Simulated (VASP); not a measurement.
The system is CaZn3.

```
Ca Zn
1.0
     4.33484    0.00000    0.00000
     0.00000    4.33484    0.00000
     0.00000    0.00000    4.33484
Ca Zn
1 3
Direct
  0.00000 0.00000 0.00000
  0.50000 0.50000 0.00000
  0.50000 0.00000 0.50000
  0.00000 0.50000 0.50000
```

The cell comes from a database or a generator and needn't be the stable form of this composition.

Base run:

```yaml
Program: VASP 6.6.1
Functional: BLYP
Potentials_or_basis: VASP PAW PBE potentials, release 64 (Ca_sv, Zn)
Cutoff: 520 eV
k_mesh: 5 × 5 × 5
Occupations: methfessel-paxton, width 0.1 eV
Spin: no spin polarisation
```

Its results: band gap on the k mesh none (metal or under the smearing width); pressure 3.0 GPa.

Question: The run is repeated on the same cell with these changes: functional from BLYP to revPBE; further incar settings from ALGO = Fast; EDIFF = 1e-07; NBANDS = 31 to ALGO = Normal; EDIFF = 1e-06; NBANDS = 31. What comes out?

Answer: Band gap on the k mesh none (metal or under the smearing width); pressure 1.6 GPa.

Caveats: the PAW data sets were made with another functional, which shifts forces and pressure a little.

Wall time of the runs with 4 atoms in the input: revPBE single point, 14 s; BLYP single point, 76 s. They ran on one MPI rank of AMD EPYC 7R13 (Zen 3). Launch command: `mpirun -np 1 vasp_std > vasp.out`. This isn't a like-for-like benchmark. The hosts were shared, so the times are rough.
